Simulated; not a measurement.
# GdSe (Fm-3m): equation of state

How stiff is GdSe in PBEsol, and what volume does it want? The cell is scaled to several volumes.

Program: an electronic-structure code. These are calculated values, not measurements. Logs are shortened: lines on timing, memory, paths and dates and some standing lists are left out, and cuts for length are marked.

## 1. Starting point

Symmetry: Fm-3m, No. 225, cubic system. The conventional cell has a = 5.771 Å, b = 5.771 Å, c = 5.771 Å, α = 90.00°, β = 90.00°, γ = 90.00°. Around Gd (site symmetry m-3m) lie 6 Se at 2.89 Å. Se (site symmetry m-3m) is surrounded by 6 Gd at 2.89 Å.

## 2. Single point, PBEsol, collinear spin, ferromagnetic start, 22.58 Å³/atom (volume scaled by 0.94)

The input, input.yaml:

```yaml
crystal:
  lattice:
    - [0.0, 2.8265957167, 2.8265957167]
    - [2.8265957167, 0.0, 2.8265957167]
    - [2.8265957167, 2.8265957167, 0.0]
  atoms:
    - { symbol: Gd, position: [0.0, 0.0, 0.0], spin: 7.0 }
    - { symbol: Se, position: [0.5, 0.5, 0.5] }
hamiltonian:
  xc: pbesol
  pseudopotentials: { kind: paw }
magnetization:
  spin_polarized: true
kpoints:
  mp_grid: { grid: [8, 8, 8] }
scf:
  occupations: { method: fermi_dirac, width: 0.05 }
output:
  forces: true
  stress: true
  eigenvalues: true
  write_density: true
  write_potential: true
  elf: true
  volumetric_format: npy
```

Potentials or basis: built-in PAW.

Command:

```console
$ dft run input.yaml --threads 2 --pin off --max-ram 5632MiB --backend cpu --events-out ev --progress --plain --runs-dir out
```

The program printed:

```text
Warning: RAYON_NUM_THREADS=2 ignored (pool sized by the plan → 2); use --threads N
Engine: dft, aarch64-unknown-linux-gnu
Pseudopotentials: kind: paw
Pseudopotential: Gd, paw, valence charge 18, recommended cutoff 420 eV (normal), Gd.paw
Pseudopotential: Se, paw, valence charge 16, recommended cutoff 420 eV (normal), Se.paw
Functional definition: PBEsol
  exchange = pbesol_x
  correlation = pbesol_c
Crystal: 2 atoms, lattice volume = 45.167 Å³
Basis set: ecut = 420 eV, 893 PW (Γ), exchange–correlation on 54×54×54 points (8 copies of the dense FFT grid, shifted against one another)
Bands: 25, of which v1, the nominal top of the filled ones, is band 17 counted from 1 (16 counted from 0)
Symmetry: 48 space group operations
Space group: Fm-3m (ITA 225), of the structure as read, at distance tolerance 3.6e-5 Å
Magnetic group: BNS 225.116 (UNI 1618), of the structure as read, at distance tolerance 3.6e-5 Å
k-points: 29 of 512
Non-local potential: Gd, projectors of the file, l = 0: 3, l = 1: 2, l = 2: 2, l = 3: 3
Non-local potential: Se, projectors of the file, l = 0: 2, l = 1: 2, l = 2: 3, l = 3: 1
PAW form: soft (Blöchl's): semilocal exchange-correlation on the pseudo side does not see the compensation charge
PAW frozen core: Gd, regenerated for the run's functional, and the local potential with it (the file was generated under x = pbe(κ = 0.804, μ = 0.2195149727645171), c = pbe(β = 0.06672455060314922))
PAW frozen core: Se, regenerated for the run's functional, and the local potential with it (the file was generated under x = pbe(κ = 0.804, μ = 0.2195149727645171), c = pbe(β = 0.06672455060314922))
PAW one-centre angular grid: Gd, 590 points (default); XC on 64 Gauss nodes
PAW one-centre angular grid: Se, 590 points (default); XC on 64 Gauss nodes
Initial density: superposition of atomic densities (chi_scale 0.1, normalization cell, long waves kept (reshape's long-wave potential 0.00 eV rms))
Starting moments: Σ|m| = 7 μB on 1 of 2 sites
Initial wavefunctions: pseudopotential atomic-orbital guess
Functional: x = pbesol(κ = 0.804, μ = 0.12345679012345678), c = pbesol(β = 0.046)
SCF iter   1: F=—  HF=-14657.665918 eV  |F-HF|=—  |Δ(HF+E_count)|=         —  Δρ=4.59e-2 (↑4.59e-2 ↓3.79e-2)  dr2=5.42e0  dr2_m=3.20e-2  M=6.643 μB ∫|m|=6.753 μB  β_m=0.30  ethr=3.10e-3  ⟨swp⟩=5.6  Hψ=5655  notcnv=0
Mixer restart at iter 1: flushing history
preconditioner: auto → Kerker (q_TF=auto, 2.602 Å⁻¹)  [metal: Δε(μ)=0.013 eV  Ē_g=11.822 eV  σ=0.050 eV  W_gap=0.07  n_scr=14 (ndim 8)  ℏωp=25.9 eV  f_vac=0.000  D(μ)=3.83/eV (n_scr^D=58)]
spin=Collinear: Kerker preconditioning applied to the charge; magnetization (m = ρ↑ − ρ↓) channel mixes plain (no charge-response kernel on spin).
SCF iter   2: F=—  HF=-14656.744551 eV  |F-HF|=—  |Δ(HF+E_count)|=   9.21e-1  Δρ=2.80e-2 (↑2.80e-2 ↓2.48e-2)  dr2=2.18e0  dr2_m=1.47e-2  M=6.645 μB ∫|m|=6.749 μB  β_m=0.45  ethr=3.10e-3  ⟨swp⟩=3.4  Hψ=3088  notcnv=0  defer=23
SCF iter   3: F=—  HF=-14656.066244 eV  |F-HF|=—  |Δ(HF+E_count)|=   6.78e-1  Δρ=1.19e-2 (↑1.19e-2 ↓1.12e-2)  dr2=3.48e-1  dr2_m=5.40e-3  M=6.631 μB ∫|m|=6.735 μB  β_m=0.52  ethr=3.10e-3  ⟨swp⟩=3.0  Hψ=2522  notcnv=0  defer=22
SCF iter   4: F=—  HF=-14655.924898 eV  |F-HF|=—  |Δ(HF+E_count)|=   1.41e-1  Δρ=6.93e-3 (↑3.62e-3 ↓6.93e-3)  dr2=1.86e-2  dr2_m=3.77e-3  M=6.653 μB ∫|m|=6.761 μB  β_m=0.76  ethr=1.02e-3  ⟨swp⟩=3.9  Hψ=3379  notcnv=0  defer=23
SCF iter   5: F=—  HF=-14655.976821 eV  |F-HF|=—  |Δ(HF+E_count)|=   5.19e-2  Δρ=6.19e-3 (↑1.56e-3 ↓6.19e-3)  dr2=9.48e-3  dr2_m=5.04e-3  M=6.701 μB ∫|m|=6.803 μB  β_m=0.88  ethr=5.47e-5  ⟨swp⟩=2.5  Hψ=2732  notcnv=0  defer=23
SCF iter   6: F=—  HF=-14656.014970 eV  |F-HF|=—  |Δ(HF+E_count)|=   3.81e-2  Δρ=1.88e-3 (↑1.16e-3 ↓1.88e-3)  dr2=1.95e-3  dr2_m=5.94e-4  M=6.752 μB ∫|m|=6.863 μB  β_m=0.94  ethr=2.79e-5  ⟨swp⟩=2.6  Hψ=2990  notcnv=0  defer=23
SCF iter   7: F=—  HF=-14656.015249 eV  |F-HF|=—  |Δ(HF+E_count)|=   2.79e-4  Δρ=5.07e-4 (↑2.62e-4 ↓5.07e-4)  dr2=1.83e-4  dr2_m=3.88e-5  M=6.751 μB ∫|m|=6.864 μB  β_m=0.97  ethr=5.74e-6  ⟨swp⟩=2.2  Hψ=2680  notcnv=0  defer=18
SCF iter   8: F=—  HF=-14656.015310 eV  |F-HF|=—  |Δ(HF+E_count)|=   6.11e-5  Δρ=8.11e-5 (↑5.20e-5 ↓8.11e-5)  dr2=1.07e-5  dr2_m=1.84e-7  M=6.752 μB ∫|m|=6.866 μB  β_m=0.98  ethr=5.39e-7  ⟨swp⟩=2.2  Hψ=2297  notcnv=0  defer=18
SCF iter   9: F=—  HF=-14656.015312 eV  |F-HF|=—  |Δ(HF+E_count)|=   2.03e-6  Δρ=1.78e-5 (↑1.78e-5 ↓1.78e-5)  dr2=7.30e-7  dr2_m=1.30e-8  M=6.753 μB ∫|m|=6.867 μB  β_m=0.99  ethr=3.15e-8  ⟨swp⟩=2.0  Hψ=2203  notcnv=0  defer=18
SCF iter  10: F=—  HF=-14656.015312 eV  |F-HF|=—  |Δ(HF+E_count)|=   2.00e-7  Δρ=1.20e-5 (↑1.20e-5 ↓6.74e-6)  dr2=1.43e-7  dr2_m=4.52e-9  M=6.753 μB ∫|m|=6.867 μB  β_m=0.77  ethr=2.15e-9  ⟨swp⟩=2.0  Hψ=2287  notcnv=0  defer=18
SCF iter  11: F=—  HF=-14656.015312 eV  |F-HF|=—  |Δ(HF+E_count)|=   1.55e-7  Δρ=2.81e-6 (↑2.47e-6 ↓2.81e-6)  dr2=6.76e-9  dr2_m=7.22e-10  M=6.753 μB ∫|m|=6.867 μB  β_m=0.89  ethr=4.22e-10  ⟨swp⟩=2.0  Hψ=2240  notcnv=0  defer=18
SCF iter  12: F=-14656.015312 eV  HF=-14656.015312 eV  |F-HF|=2.60e-8  |Δ(HF+E_count)|=   1.51e-8  Δρ=7.50e-6 (↑1.01e-6 ↓7.50e-6)  dr2=2.62e-8  dr2_m=5.24e-9  M=6.753 μB ∫|m|=6.866 μB  ethr=1.99e-11  ⟨swp⟩=7.7  Hψ=8851  notcnv=0
SCF 1 converged in 12 iterations: F = -14656.015312 eV  dr2 = 2.62e-8
SCF converged after 12 iterations
Magnetization: 6.7527 μB (20.3763 up, 13.6237 down)
Absolute magnetization: 6.8646 μB (∫|ρ↑−ρ↓|, with the PAW one-centre terms)
Spin contamination: 0.1043 ħ² per cell (⟨S²⟩ above its minimum at these occupations)
Per-site moments (μB) at R_I (Å): [(6.751532409238995, 1.16597073313875), (-0.03523911964351076, 1.16597073313875)]
Free energy (F): -14656.015312 eV
Harris-Foulkes:  -14656.015312 eV  (|F-HF|=2.60e-8)
Internal energy: -14656.004851 eV  (E = F + TS)
E sigma→0 (E₀):  -14656.010082 eV
Entropy (-TS):   -0.010461 eV (-5.231 meV/atom)
Fermi energy:    15.089582 eV
--- Per-component energies (eV) ---
  E_band       = -280.361280
  E_kinetic    = 525.771326
  E_local      = -4028.642717  (includes V_loc(G=0)·N_el)
  E_nonlocal   = -295.269971
  E_hartree    = 1881.190486
  E_xc         = -337.084991
  E_vxc        = -353.448602  (∫ρ·V_xc dr)
  E_paw        = -8217.481952  (= ΣΔE_a)
  E_vpaw       = 108.857526  (= ΣTr[D̂ρ^β])
  E_aug_tail   = -0.000589  (compensation charges beyond the density's cutoff)
  E_ewald      = -4186.156064
  E_core_change = 1.669621  (= ΣΔE_core)
  E_smearing   = -0.010461  (= −TS)
  E_closure    = -0.000000  (closes the sum)
  Σ components = -14656.015312   (vs F -14656.015312, Δ=0.00e0)
--- Forces (eV/Å), atoms counted from 1 ---
  atom   1  Gd    -0.00000000     0.00000000    -0.00000000
  atom   2  Se    -0.00000000     0.00000000     0.00000000
  max |Σ_I F_I| component: 5.39e-30 eV/Å
--- Stress (GPa, compression-positive) ---
        4.823088       0.000000      -0.000000
       -0.000000       4.823088      -0.000000
        0.000000       0.000000       4.823088
  P = ⅓ Tr σ = 4.8231 GPa (48.231 kbar)
--- Band table (eV; the first three rows and the last of 58) ---
  k-point 0 ↑: bands = ["-33.6859", "-33.6859", "-33.6724", "-33.6724", "-33.6724", "-30.1074", "-7.5645", "-7.5645", "-7.5645", "0.0439", "10.2988", "10.2988", "10.2988", "10.6470", "10.7196", "10.7196", "10.7196", "12.9514", "12.9514", "12.9514", "14.9699", "14.9699", "14.9699", "15.8891", "15.8891"]
  k-point 1 ↑: bands = ["-33.6859", "-33.6859", "-33.6724", "-33.6724", "-33.6724", "-30.1045", "-7.6391", "-7.5683", "-7.5683", "0.2281", "10.1766", "10.2954", "10.2954", "10.6529", "10.7059", "10.7059", "10.7201", "12.0030", "12.3362", "12.3362", "15.2352", "15.3040", "15.3040", "16.7915", "16.7915"]
  k-point 2 ↑: bands = ["-33.6859", "-33.6859", "-33.6724", "-33.6723", "-33.6723", "-30.0973", "-7.8101", "-7.5775", "-7.5775", "0.6877", "9.5767", "10.2833", "10.2833", "10.6667", "10.6766", "10.6766", "10.7214", "11.0308", "11.4523", "11.4523", "15.6435", "16.1099", "16.1099", "18.6426", "18.6426"]
  k-point 28 ↓: bands = ["-33.6929", "-33.6921", "-33.6793", "-33.6793", "-33.6790", "-27.1155", "-5.7256", "-5.7256", "-5.6652", "1.0128", "10.1095", "10.6815", "10.6815", "15.2787", "15.2787", "15.6348", "15.6348", "15.6730", "15.7202", "15.7863", "17.0988", "17.0988", "18.6702", "19.6199", "20.0390"]
```

Run time: 4.8 s. Hardware: 2 threads of Arm Neoverse V1, shared host; peak memory 0.4 GiB.

What came out:

* Free energy: -14656.0153 eV
* Pressure: 4.8 GPa
* Band gap on the k mesh: none (metal or under the smearing width)
* Net moment: 6.75 μB per cell
* Absolute moment: 6.86 μB per cell
* Site moments: Gd +6.75; Se -0.04 μB

Caveat: spin-orbit coupling is left out, which moves the levels of the heavy elements; a cell with one magnetic atom can't hold antiferromagnetic order, which such compounds often take; without U or exact exchange the f levels are misplaced, which can shift volumes; the PAW data sets come from PBE, with cores solved anew for the run's functional, which leaves a small shift of forces and pressure.

## 3. Single point, PBEsol, collinear spin, ferromagnetic start, 23.06 Å³/atom (volume scaled by 0.96)

The input, input.yaml:

```yaml
crystal:
  lattice:
    - [0.0, 2.8465019762, 2.8465019762]
    - [2.8465019762, 0.0, 2.8465019762]
    - [2.8465019762, 2.8465019762, 0.0]
  atoms:
    - { symbol: Gd, position: [0.0, 0.0, 0.0], spin: 7.0 }
    - { symbol: Se, position: [0.5, 0.5, 0.5] }
hamiltonian:
  xc: pbesol
  pseudopotentials: { kind: paw }
magnetization:
  spin_polarized: true
kpoints:
  mp_grid: { grid: [8, 8, 8] }
scf:
  occupations: { method: fermi_dirac, width: 0.05 }
output:
  forces: true
  stress: true
  eigenvalues: true
```

Potentials or basis: built-in PAW.

Command:

```console
$ dft run input.yaml --threads 2 --pin off --max-ram 5632MiB --backend cpu --events-out ev --progress --plain --runs-dir out
```

Run time: 4.7 s. Hardware: 2 threads of Arm Neoverse V1, shared host; peak memory 0.4 GiB.

The run converged. Its results:

```
Free energy            : -14656.0381 eV
Pressure               : 2.8 GPa
Band gap on the k mesh : none (metal or under the smearing width)
Net moment             : 6.75 μB per cell
Absolute moment        : 6.86 μB per cell
Site moments           : Gd +6.75; Se -0.04 μB
```

Caveat: spin-orbit coupling is left out, which moves the levels of the heavy elements; a cell with one magnetic atom can't hold antiferromagnetic order, which such compounds often take; without U or exact exchange the f levels are misplaced, which can shift volumes; the PAW data sets come from PBE, with cores solved anew for the run's functional, which leaves a small shift of forces and pressure.

(Part 1 of 2 ends here.)
